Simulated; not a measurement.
## How much do the gradients of As₂O₃ depend on the method?

Cell: an entry of the Crystallography Open Database (COD), its atoms then relaxed with PBE in this cell.

```yaml
crystal:
  lattice:
    - [8.01310, 0.00000, 0.00000]
    - [0.00000, 4.57170, 0.00000]
    - [-6.14421, 0.00000, 8.92176]
  atoms:
    - { symbol: As, position: [0.06094, 0.68974, 0.37549] }
    - { symbol: As, position: [0.93906, 0.18974, 0.12451] }
    - { symbol: As, position: [0.93906, 0.31026, 0.62451] }
    - { symbol: As, position: [0.06094, 0.81026, 0.87549] }
    - { symbol: As, position: [0.58302, 0.66659, 0.19743] }
    - { symbol: As, position: [0.41698, 0.16659, 0.30257] }
    - { symbol: As, position: [0.41698, 0.33341, 0.80257] }
    - { symbol: As, position: [0.58302, 0.83341, 0.69743] }
    - { symbol: O, position: [0.08731, 0.33138, 0.31858] }
    - { symbol: O, position: [0.91269, 0.83138, 0.18142] }
    - { symbol: O, position: [0.91269, 0.66862, 0.68142] }
    - { symbol: O, position: [0.08731, 0.16862, 0.81858] }
    - { symbol: O, position: [0.83513, 0.63460, 0.37319] }
    - { symbol: O, position: [0.16487, 0.13460, 0.12681] }
    - { symbol: O, position: [0.16487, 0.36540, 0.62681] }
    - { symbol: O, position: [0.83513, 0.86540, 0.87319] }
    - { symbol: O, position: [0.45705, 0.55201, 0.28686] }
    - { symbol: O, position: [0.54295, 0.05201, 0.21314] }
    - { symbol: O, position: [0.54295, 0.44799, 0.71314] }
    - { symbol: O, position: [0.45705, 0.94799, 0.78686] }
```

Atom numbers follow the list; atoms alike are taken as one site, whose name carries the number of the first.

First run. Level of theory: DFT, PBE, plane waves and PAW, scalar-relativistic, 420 eV cutoff, Γ-centred 4×5×3 k-points, Fermi–Dirac smearing 0.02 eV.

```json
{"site": "As1", "atom": "1", "V_zz (10²¹ V/m²)": "-26.3", "η": "0.20"}
{"site": "As5", "atom": "5", "V_zz (10²¹ V/m²)": "-24.7", "η": "0.17"}
{"site": "O9", "atom": "9", "V_zz (10²¹ V/m²)": "11.46", "η": "0.56"}
{"site": "O13", "atom": "13", "V_zz (10²¹ V/m²)": "11.07", "η": "0.71"}
{"site": "O17", "atom": "17", "V_zz (10²¹ V/m²)": "11.31", "η": "0.81"}
```

Second run. The same atoms and settings, except that the functional is r2SCAN and the cutoff is 500 eV.

Task: Given the first result, estimate the second.

Result: 

```json
{"site": "As1", "atom": "1", "V_zz": "-28.0", "η": "0.20", "change of V_zz": "-1.76"}
{"site": "As5", "atom": "5", "V_zz": "-26.4", "η": "0.16", "change of V_zz": "-1.73"}
{"site": "O9", "atom": "9", "V_zz": "11.90", "η": "0.56", "change of V_zz": "+0.44"}
{"site": "O13", "atom": "13", "V_zz": "11.52", "η": "0.70", "change of V_zz": "+0.45"}
{"site": "O17", "atom": "17", "V_zz": "11.72", "η": "0.80", "change of V_zz": "+0.41"}
```

The largest change of V_zz is on As1, from -26.3 to -28.0. In per cent, |V_zz| changes by +7 on As, +4 on O (all sites that start above 0.5).

For the second run: The largest force is 0.7 eV/Å, so the atoms aren't at the calculated equilibrium and relaxing them would move these values.

Of two timed runs behind this (inputs of 20 atoms), the shorter needed 2.1 min of wall time and the longer 3.5 min, on one thread of Intel Xeon Platinum 8488C (Sapphire Rapids). Launch command: `dft run input.yaml --threads 1 --pin off --max-ram 3072MiB --backend cpu --events-out ev --progress --plain --runs-dir out`. The hosts were shared with other jobs. The program was a development build.
